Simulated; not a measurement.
# LaN (P4/nmm): notebook, part 2 of 2

Earlier steps stand in the parts before.

**3. Relaxation of cell and atoms, HSE06**

The input, input:

```
crystal:
  lattice:
    - [4.458485, 0.0, 0.0]
    - [0.0, 4.458485, 0.0]
    - [0.0, 0.0, 3.756109]
  atoms:
    - { symbol: La, position: [0.0, 0.5, 0.73851] }
    - { symbol: La, position: [0.5, 0.0, 0.26149] }
    - { symbol: "N", position: [0.0, 0.0, 0.0] }
    - { symbol: "N", position: [0.5, 0.5, 0.0] }
hamiltonian:
  xc: hse06
  pseudopotentials: { kind: paw }
kpoints:
  mp_grid: { grid: [4, 4, 4] }
scf:
  occupations: { method: fermi_dirac, width: 0.05 }
output:
  forces: true
  stress: true
  eigenvalues: true
relax:
  f_tol: 0.01
  max_steps: 40
  cell: { stress_tol: 0.05 }
```

Potentials or basis: built-in PAW.

Output:

```text
GPUs: using 1 of 1 available (devices: 1).
Engine: dft, x86_64-unknown-linux-gnu
Pseudopotentials: kind: paw
Pseudopotential: La, paw, valence charge 11, recommended cutoff 420 eV (normal), La.paw
Pseudopotential: N, paw, valence charge 5, recommended cutoff 420 eV (normal), N.paw
Functional definition: HSE06
  parameter a = 0.25
  parameter omega = 0.11/bohr
  exchange = pbe_x - a*pbe_x_sr(omega) + a*exact_x_sr(omega)
  correlation = pbe_c
device memory: the entry about to start is reckoned to put 0.6 GiB on a device that reports 32.9 GiB free (of which the cap on the GPU budget leaves the run 18.0 GiB)
GPU FFT provider: cuFFT
GPU libraries: cuBLAS 13.8.2, cuFFT 12.4.0, cuSOLVER 12.3.4
Crystal: 4 atoms, lattice volume = 74.664 Å³
Basis set: ecut = 420 eV, 1469 PW (Γ), exchange–correlation on 60×60×54 points (8 copies of the dense FFT grid, shifted against one another)
Bands: 20, of which v1, the nominal top of the filled ones, is band 16 counted from 1 (15 counted from 0)
Symmetry: 16 space group operations
Space group: P4/nmm (ITA 129), of the structure as read, at distance tolerance 4.2e-5 Å
k-points: 18 of 64
Non-local potential: La, projectors of the file, l = 0: 3, l = 1: 2, l = 2: 2, l = 3: 3
Non-local potential: N, projectors of the file, l = 0: 2, l = 1: 2, l = 2: 1
PAW form: soft (Blöchl's): semilocal exchange-correlation on the pseudo side does not see the compensation charge
PAW frozen core: La, regenerated for the run's functional, and the local potential with it (the file was generated under x = pbe(κ = 0.804, μ = 0.2195149727645171), c = pbe(β = 0.06672455060314922))
PAW frozen core: N, regenerated for the run's functional, and the local potential with it (the file was generated under x = pbe(κ = 0.804, μ = 0.2195149727645171), c = pbe(β = 0.06672455060314922))
PAW one-centre angular grid: La, 590 points (default); XC on 64 Gauss nodes
PAW one-centre angular grid: N, 110 points (default); XC on 64 Gauss nodes
Initial density: superposition of atomic densities (neutral atoms: chi_scale 0, normalization atom), corrected by the library's trained network
Initial wavefunctions: pseudopotential atomic-orbital guess
GPU buffer pool allocated for 24300 grid points (all kernels)
GPU transforms: local potential and band sums: pruned to the plane-wave sphere, on 30×30×25
[... 261 lines left out ...]
hybrid SCF converged: 2 outer / 10 inner (+0 warm-up), last move |dexx| = 6.10e-11 eV, tail = 2.66e-11 eV
Stability not checked: this state was not tested for a lower state beside it, because the functional holds exact exchange (a hybrid, or Hartree-Fock), whose exchange loop this test does not read (fock_operator; see scf.lower_state_search)
Free energy (F): -13281.570653 eV
Frozen-core exchange: fock
Harris-Foulkes:  -13281.570653 eV  (|F-HF|=1.82e-12)
Internal energy: -13281.570653 eV  (E = F + TS)
E sigma→0 (E₀):  -13281.570653 eV
Fermi energy:    12.891229 eV
--- Per-component energies (eV) ---
  E_band       = -30.611648
  E_kinetic    = 647.899997
  E_local      = -879.256321  (includes V_loc(G=0)·N_el)
  E_nonlocal   = 278.242265
  E_hartree    = 291.934636
  E_xc         = -325.363691
  E_vxc        = -362.842492  (∫ρ·V_xc dr)
  E_exx        = -70.582780  (= α·E_x^exact, valence–valence)
  E_paw        = -11100.650805  (= ΣΔE_a)
  E_vpaw       = -157.358977  (= ΣTr[D̂ρ^β])
  E_aug_tail   = 0.000174  (compensation charges beyond the density's cutoff)
  E_ewald      = -2123.409710
  E_core_change = -0.384418  (= ΣΔE_core)
  E_smearing   = -0.000000  (= −TS)
  E_closure    = -0.000001  (closes the sum)
  Σ components = -13281.570653   (vs F -13281.570653, Δ=1.82e-12)
--- Forces (eV/Å), atoms counted from 1 ---
  atom   1  La     0.00000000    -0.00000000    -0.00320357
  atom   2  La     0.00000000     0.00000000     0.00320357
  atom   3  N      0.00000000    -0.00000000    -0.00000000
  atom   4  N     -0.00000000     0.00000000     0.00000000
  max |Σ_I F_I| component: 5.55e-17 eV/Å
--- Stress (GPa, compression-positive) ---
       -0.040943       0.000000       0.000000
        0.000000      -0.040943       0.000000
        0.000000       0.000000      -0.027000
  P = ⅓ Tr σ = -0.0363 GPa (-0.363 kbar)
--- Band table (eV; the first three rows and the last of 18) ---
  k-point 0: bands = ["-22.0445", "-21.5668", "-5.3280", "-5.3280", "-5.2457", "-3.9497", "-3.9497", "-3.8244", "-2.2352", "-1.1677", "8.4011", "10.2060", "10.2060", "10.3648", "11.3080", "11.3080", "14.0637", "14.3902", "15.6433", "16.4569"]
  k-point 1: bands = ["-21.9363", "-21.5945", "-5.6905", "-5.0890", "-5.0890", "-4.4767", "-4.0983", "-4.0983", "-2.1206", "-0.6903", "8.5590", "9.1700", "9.6512", "9.6512", "10.7607", "10.7607", "14.5445", "15.3676", "16.9245", "16.9743"]
  k-point 2: bands = ["-21.7286", "-21.7207", "-6.0766", "-5.0200", "-4.5754", "-4.5754", "-4.5226", "-4.5226", "-1.9989", "-0.3148", "8.2899", "8.3849", "9.2966", "9.2966", "10.1257", "10.1257", "15.6825", "15.9565", "17.3831", "17.3889"]
  k-point 17: bands = ["-21.6825", "-21.6825", "-6.1153", "-6.1153", "-5.1924", "-5.1924", "-4.8037", "-4.8037", "0.7089", "0.7089", "9.7050", "9.7050", "10.1752", "10.1752", "10.2888", "10.2888", "15.5753", "15.5753", "15.6879", "15.6879"]
--- Relaxed structure (4 steps of the walk, 3 accepted, 1 SCFs on fresh bases) ---
  F+E_penalty+E_count = -13281.57065257 eV   max|allowed force component| = 3.204e-3 eV/Å   (the final SCF, on the basis selected at the relaxed cell)
  cell:  # Å, volume = 73.1600 Å³
    - [4.4337219243297294, 1.5293895675288736e-34, 2.4470233080461978e-33]
    - [-5.097965225096245e-35, 4.4337219243297294, -1.6823285242817607e-33]
    - [2.233320689227156e-33, -1.4172996681633875e-33, 3.721658793815994]
  atoms:
    - { symbol: La, position: [-1.7548764656768222e-35, 0.5, 0.7374653216993005] }
    - { symbol: La, position: [0.5, -2.1382117680737565e-50, 0.2625346783006993] }
    - { symbol: N, position: [1.5253926201652415e-34, -8.236092143148846e-84, 1.3459583052612408e-34] }
    - { symbol: N, position: [0.5, 0.5, -9.613987894723147e-35] }
```

Run time: 79 s. Hardware: 1 × NVIDIA H100 80GB HBM3 with 2 threads of AMD EPYC 7R13 (Zen 3), shared host; peak memory 2 GiB.

What came out:

```yaml
Free_energy: -13281.5707 eV
Relaxed_volume: 18.29 Å³/atom
Relaxed_cell: a = 4.434 Å, b = 4.434 Å, c = 3.722 Å, α = 90.00°, β = 90.00°, γ = 90.00°
Space_group_after_relaxing_to_0.05_Å: P4/nmm (No. 129)
Energy_gained_by_relaxing: 2.2 meV/atom
Ionic_steps: 4
Pressure_after_relaxing: 0.0 GPa
Largest_force_after_relaxing: 0.003 eV/Å
Band_gap_on_the_k_mesh: 2.41 eV, indirect (least direct gap 2.76 eV)
```

Forces on the atoms (eV/Å):
```
La   0.000  0.000 -0.003
La   0.000  0.000  0.003
N    0.000  0.000  0.000
N    0.000  0.000  0.000
```

Step by step:
| step | energy change (eV) | largest force (eV/Å) | volume (Å³) |
| --- | --- | --- | --- |
| 1 | 0.0000 | 0.2061 | 74.66 |
| 2 | -0.0103 | 0.0157 | 73.15 |
| 3 | -0.0104 | 0.0034 | 73.16 |
| 4 | -0.0089 | 0.0032 | 73.16 |

Final structure:
```
La N
1.0
     4.43372    0.00000    0.00000
     0.00000    4.43372    0.00000
     0.00000    0.00000    3.72166
La N
2 2
Cartesian
  0.0000 2.2169 2.7446
  2.2169 0.0000 0.9771
  0.0000 0.0000 0.0000
  2.2169 2.2169 0.0000
```

Caveat: the magnetic or orbital state may not be the lowest; the plane-wave basis is chosen anew once the cell has moved, so the energies of steps on either side of that aren't comparable; spin-orbit coupling is left out, which moves the levels of the heavy elements; the PAW data sets come from PBE, with cores solved anew for the run's functional, which leaves a small shift of forces and pressure. A k mesh can miss the band edges.
